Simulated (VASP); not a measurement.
CuPt under changes of volume

One of the cells (13.916 Å³/atom); the others are scaled copies at fixed shape and fractional positions:

```xyz
2
Lattice="1.3713 0.7917 4.2726 -1.3713 0.7917 4.2726 0.0000 -1.5835 4.2726" Properties=species:S:1:pos:R:3 pbc="T T T"
Pt    0.0000    0.0000    6.4088
Cu    0.0000    0.0000    0.0000
```

The cell comes from a database or a generator and needn't be the stable form of this composition.

- Program: VASP 6.6.1
- Functional: PBEsol
- Potentials or basis: VASP PAW PBE potentials, release 64 (Pt, Cu)
- Cutoff: 520 eV
- k mesh: 11 × 11 × 11
- Occupations: fermi-dirac, width 0.05 eV
- Spin: no spin polarisation

```csv
volume (Å³/atom),energy over the lowest point (meV/atom),pressure (GPa)
12.825,?,?
13.098,5.54,5.7
13.371,0.00,0.6
13.916,12.19,-7.7
14.189,28.09,-11.2
14.462,49.50,-14.2
```

Question: What does the run at 12.825 Å³/atom give?

Answer: Energy over the lowest point 20.24 meV/atom; pressure 11.4 GPa.

Worked out: A Birch-Murnaghan fit of order 3 (a polynomial in V^(-2/3)) to the other rows has its minimum at 13.42 Å³/atom with B0 = V·E''(V) = 228 GPa and B' = 5.3 at fixed shape and positions, which overstates the stiffness. It gives 20.28 meV/atom at 12.825 Å³/atom, against the run's 20.24, and -dE/dV = 11.6 GPa, against 11.4.

Energies are extrapolated to zero smearing.

Caveats: the PAW data sets were made with another functional, which shifts forces and pressure a little.

Cost: 6 timed runs behind this (PBEsol equation of state; inputs of 2 atoms) took 96 s to 1.9 min of wall time each (median 1.7 min), on one MPI rank of Intel Xeon Platinum 8488C (Sapphire Rapids). Launch command: `mpirun -np 1 vasp_std > vasp.out`. The hosts were shared, so the times are rough.
